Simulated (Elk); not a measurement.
**Deep levels in CdS**

```xyz
2
Lattice="0.0000 2.7532 2.7532 2.7532 0.0000 2.7532 2.7532 2.7532 0.0000" Properties=species:S:1:pos:R:3 pbc="T T T"
Cd    0.0000    0.0000    0.0000
S     2.7532    2.7532    2.7532
```

Atoms are numbered in the order listed.

The cell is the one relaxed in the Materials Project (mp-370), not relaxed further here; entries there can be hypothetical.

These are results of DFT, PBE, all-electron APW+lo, Dirac cores, scalar-relativistic bands (Elk 11.2.3 with local patches), not measurements.

Sampling and basis: a Γ-centred 8×8×8 k mesh, Fermi–Dirac smearing of 0.0136 eV, R·Kmax = 8 on the mean sphere radius, lmax = 10, no spin polarisation; local orbitals for empty d or f shells were added to the species files; no run of a second program bears this one out, and levels, gaps and moments can depend on Elk's basis and start.

Levels are Kohn–Sham eigenvalues in eV below the valence-band top. Cores are solved by the Dirac equation on point nuclei, without Breit or QED terms; the bands are scalar-relativistic. These are initial-state values: measured binding energies are usually larger (except deep s levels of the heaviest atoms), while splittings and shifts carry over better.

Cd1 (sphere radius 2.59 bohr, 46.49 e inside): 1s 26505.8, 2s 3930.4, 2p1/2 3658.7, 2p3/2 3466.2, 3s 729.10, 3p1/2 620.20, 3p3/2 585.82, 3d3/2 393.17, 3d5/2 386.19, 4s 101.56

Task: List the core levels of S2.

Result: 1s 2398.4, 2s 204.50, 2p1/2 150.12, 2p3/2 148.86.

Task: What are the spin–orbit splittings of the core shells of Cd1?

Result: 2p 192.5 eV, 3p 34.4 eV, 3d 7.0 eV.

Shifts from these values (positive: deeper below the valence-band top) under changes of the run:

```csv
change,Cd1 1s (eV),Cd1 4s (eV),S2 1s (eV),S2 2p3/2 (eV)
volume scaled by 0.94,+0.06,+0.09,+0.06,+0.09
volume scaled by 0.98,+0.01,+0.02,+0.02,+0.02
volume scaled by 1.01,-0.01,-0.02,-0.01,-0.02
volume scaled by 1.04,-0.03,-0.04,-0.04,-0.05
volume scaled by 0.96,+0.04,+0.05,+0.04,+0.06
volume scaled by 0.99,0.00,+0.01,+0.01,+0.01
volume scaled by 1.02,-0.02,-0.03,-0.02,-0.03
volume scaled by 1.06,-0.03,-0.06,-0.05,-0.07
```

Time and hardware: 9 timed runs behind this (inputs of 2 atoms) took 22 to 62 s of wall time each (median 30 s), on one thread of Arm Neoverse N1 or Arm Neoverse V1. Launch command: `OMP_NUM_THREADS=1 elk`. The hosts were shared, so the times are rough.
